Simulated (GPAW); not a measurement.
Write an ASE script for GPAW 26.7.0 that does the following.

```
Task                : single point
Functional          : PBE
Potentials or basis : GPAW PAW data sets (gpaw-data 1.2.1)
Cutoff              : 800 eV
Basis               : pw
k mesh              : 10 × 10 × 10
Occupations         : fermi-dirac, width 0.05 eV
Spin                : no spin polarisation
Maxiter             : 150
```

The structure of CdO (Monteponite) lies in POSCAR:

```
CdO
1.0
    0.0000000000      2.3495000000      2.4434800000
    2.3495000000      0.0000000000      2.4434800000
    2.3495000000      2.3495000000      0.0000000000
Cd O
1 1
Direct
    0.0000000000      0.0000000000      0.0000000000
    0.5000000000      0.5000000000      0.5000000000
```

The cell isn't the ideal one: strain = 0.04.

One way to write it, as run:

run.py

```python
from ase.dft.bandgap import bandgap
from ase.io import read, write
from ase.units import Bohr, GPa
from gpaw import GPAW, PW
from gpaw.elf import elf_from_dft_calculation

atoms = read('POSCAR')

calc = GPAW(mode=PW(800),
            xc='PBE',
            kpts={'size': (10, 10, 10), 'gamma': True},
            occupations={'name': 'fermi-dirac', 'width': 0.05},
            nbands=18,
            convergence={'density': 1e-05, 'energy': 1e-05},
            maxiter=150,
            txt='gpaw.txt')
atoms.calc = calc
energy = atoms.get_potential_energy()
forces = atoms.get_forces()
stress = atoms.get_stress()
calc.write('gs.gpw')
write('result.traj', atoms)
print(f'Energy: {energy:.6f} eV')
print('Forces (eV/A):')
print(forces.round(4))
print('Stress (GPa):', (stress / GPa).round(3))
print('Fermi level:', round(calc.get_fermi_level(), 4), 'eV')
print(f'Gap: {bandgap(calc)[0]:.4f} eV, direct: {bandgap(calc, direct=True)[0]:.4f} eV')

# fields on the real-space grid
write('density.cube', atoms, data=calc.get_pseudo_density() * Bohr**3)
write('potential.cube', atoms, data=calc.get_electrostatic_potential())
write('elf.cube', atoms, data=elf_from_dft_calculation(calc).data)
```

Potentials or basis: GPAW PAW data sets (gpaw-data 1.2.1), pw.

Launch:

```console
$ OMP_NUM_THREADS=1 python run.py
```

It gave:

- Pressure: 0.4 GPa
- Band gap on the k mesh: none (metal or under the smearing width)

Caveat: the density grid can change from cell to cell, which puts small steps into energies and stress.

Wall time 2.1 min on 1 thread of AMD EPYC (Zen 3), on a shared host, peak memory 0.21 GiB.
